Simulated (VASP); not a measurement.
## ScSi2: relaxation of the atoms with LDA

Crystal: ScSi2.

```
Sc Si
1.0
     3.64087   -0.00989   -0.01670
    -1.82900    3.24324    0.04515
    -0.01766    0.04493    3.80849
Sc Si
1 2
Cartesian
  0.0000 0.0000 0.0000
  1.8088 1.0970 1.9082
  -0.0145 2.1813 1.9288
```

The cell isn't the ideal one: cell strained at random at fixed volume.

```json
{"Program": "VASP 6.6.1", "Task": "relaxation of the atoms", "Functional": "LDA", "Potentials or basis": "VASP PAW LDA potentials, release 54 (Sc_sv, Si)", "Cutoff": "520 eV", "k mesh": "8 × 8 × 7", "Occupations": "gaussian, width 0.1 eV", "Spin": "no spin polarisation", "Further INCAR settings": "ALGO = Normal; EDIFF = 1e-06; IBRION = 2; EDIFFG = -0.001; NSW = 40"}
```

```
Energy gained by relaxing : 29.1 meV/atom
Ionic steps               : 28
Pressure after relaxing   : 15.1 GPa
Band gap on the k mesh    : none (metal or under the smearing width)
```

Stress tensor (GPa, compression positive):
```
19.78  0.43  0.79
 0.43 21.37  0.22
 0.79  0.22  4.11
```

The path:
```csv
step,energy change (eV),largest force (eV/Å),pressure (GPa)
1,0.0000,0.6253,16.43
2,0.0033,0.7661,16.39
3,-0.0089,0.0143,16.35
4,-0.0089,0.0194,16.35
5,-0.0089,0.0186,16.35
6,-0.0089,0.0113,16.35
7,-0.0089,0.0125,16.35
8,-0.0089,0.0172,16.35
9,-0.0090,0.0267,16.35
10,-0.0094,0.0459,16.35
11,-0.0106,0.0838,16.33
12,-0.0151,0.1560,16.29
13,-0.0313,0.2737,16.15
14,-0.0732,0.3336,15.60
15,0.0321,1.0037,14.09
16,-0.0813,0.3223,15.38
17,-0.0839,0.3309,15.06
18,-0.0842,0.3227,15.16
19,-0.0842,0.3258,15.12
20,-0.0854,0.2553,15.10
21,-0.0873,0.0446,15.08
22,-0.0874,0.0089,15.08
23,-0.0874,0.0104,15.08
24,-0.0874,0.0071,15.08
25,-0.0874,0.0032,15.08
26,-0.0874,0.0029,15.08
27,-0.0874,0.0022,15.08
28,-0.0874,0.0010,15.09
```

Final structure:
```cif
data_structure
_symmetry_space_group_name_H-M 'P 1'
_symmetry_Int_Tables_number 1
_cell_length_a 3.6409
_cell_length_b 3.7237
_cell_length_c 3.8088
_cell_angle_alpha 88.586
_cell_angle_beta 90.530
_cell_angle_gamma 119.577
_cell_volume 44.90
loop_
_atom_site_label
_atom_site_type_symbol
_atom_site_fract_x
_atom_site_fract_y
_atom_site_fract_z
_atom_site_occupancy
Sc1 Sc 0.00000 0.00000 0.00000 1
Si1 Si 0.66447 0.33056 0.43062 1
Si2 Si 0.33553 0.66944 0.56938 1
```

Levels at points of the mesh, in eV from the Fermi level:
```csv
k point,band 6,band 7,band 8,band 9,band 10,band 11,band 12,band 13
"(0.00, 0.00, 0.00)",-3.54,-3.20,-3.18,-2.51,0.74,1.23,1.33,1.44
"(0.50, 0.00, 0.00)",-9.55,-4.35,-3.53,-2.44,0.32,0.45,2.08,2.30
"(0.00, 0.50, 0.00)",-9.68,-3.98,-3.39,-2.32,0.04,0.62,2.25,2.29
"(0.50, 0.50, 0.00)",-9.56,-4.29,-3.53,-2.42,0.42,0.45,2.11,2.29
```

It took 9.3 min on 1 thread of Intel(R) Xeon(R) Platinum 8559C (Emerald Rapids), with other jobs on the host, peak memory 0.26 GiB.
